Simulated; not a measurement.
The system is CaHBr.

```
Br Ca H
1.0
     3.85800    0.00000    0.00000
     0.00000    3.85800    0.00000
     0.00000    0.00000    7.91100
Br Ca H
2 2 2
Direct
  0.50000 0.00000 0.33000
  0.00000 0.50000 0.67000
  0.50000 0.00000 0.86000
  0.00000 0.50000 0.14000
  0.50000 0.50000 0.00000
  0.00000 0.00000 0.00000
```

Base run:

* Program: an electronic-structure code
* Functional: r2SCAN
* Potentials or basis: all-electron LAPW, scalar-relativistic
* Cutoff: 177 eV
* Density cutoff: 709 eV
* Basis error allowed: 0.002 eV/atom
* k mesh: 7 × 7 × 4
* Occupations: fermi-dirac, width 0.05 eV
* Spin: no spin polarisation

Its results: band gap on the k mesh 4.37 eV, indirect (least direct gap 4.71 eV); pressure 0.7 GPa; largest force 1.247 eV/Å.

Question: After a change of settings the same cell gave: band gap on the k mesh 3.56 eV, indirect (least direct gap 3.81 eV); pressure -2.6 GPa; largest force 1.115 eV/Å. Which change was it?
A. functional from r2SCAN to PBEsol; basis error allowed from 0.002 eV/atom to 0.001 eV/atom
B. functional from r2SCAN to PBEsol
C. functional from r2SCAN to LDA

Answer: C.

r2SCAN gives the wider gap, since meta-GGAs in the generalised Kohn-Sham scheme recover part of the derivative discontinuity.

Caveats: the mesh misses the band edges, which the band path finds closer together; forces of over 1 eV/Å show positions far from the minimum, so gaps and moduli don't describe the material at rest.

Not every run made on this cell is shown here.

Wall times with 6 atoms in the input: PBEsol single point, 5 s; LDA band structure, 7.7 s; PBEsol band structure, 8.5 s; r2SCAN band structure, 8.7 s. They ran on 4 threads of Intel Xeon 6975P-C (Granite Rapids) or Intel Xeon Platinum 8488C (Sapphire Rapids). The times give a sense of scale, and aren't a controlled comparison. The hosts were shared, so the times are rough. The program was a development build.
